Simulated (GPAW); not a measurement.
# YbO in GPAW: convergence with bands over the usual count

The system is YbO.

```
CELL_PARAMETERS angstrom
0.00000 2.43000 2.43000
2.43000 0.00000 2.43000
2.43000 2.43000 0.00000
ATOMIC_POSITIONS crystal
Yb 0.00000 0.00000 0.00000
O 0.50000 0.50000 0.50000
```

* Program: GPAW 26.7.0
* Task: convergence study
* Functional: PBE
* Potentials or basis: GPAW PAW data sets (gpaw-data 1.2.1)
* Cutoff: 800 eV
* Basis: pw
* k mesh: 7 × 7 × 7
* Occupations: fermi-dirac, width 0.05 eV
* Spin: collinear spin, ferromagnetic start
* Starting moments: [1.0, 0.0] μB

These are the settings of the first run; the series varies bands over the usual count, with any setting tied to it.

Hardware: 1 thread of Arm Neoverse V1, on a shared host.

| bands over the usual count | energy less the tightest run, at zero smearing (meV/atom) | SCF cycles | CPU time (s) | peak memory (GiB) |
| --- | --- | --- | --- | --- |
| 0.72 | 0.00 | 16 | 52 | 0.21 |
| 0.8 | 0.00 | 16 | 58 | 0.21 |
| 0.9 | 0.00 | 16 | 64 | 0.21 |
| 1 | 0.00 | 16 | 71 | 0.21 |
| 1.3 | 0.00 | 16 | 90 | 0.22 |
| 1.7 | 0.00 | 17 | 120 | 0.23 |
| 2.5 | 0.00 | 16 | 160 | 0.25 |

Against the tightest run, the energy stays within 1 meV/atom from 0.72 on. The tightest run that finished is the yardstick and may itself not be fully converged.

Caveat, for the tightest run too: one-centre terms of the f shell are cut off. The state reached can hang on the start; a lower one may exist.
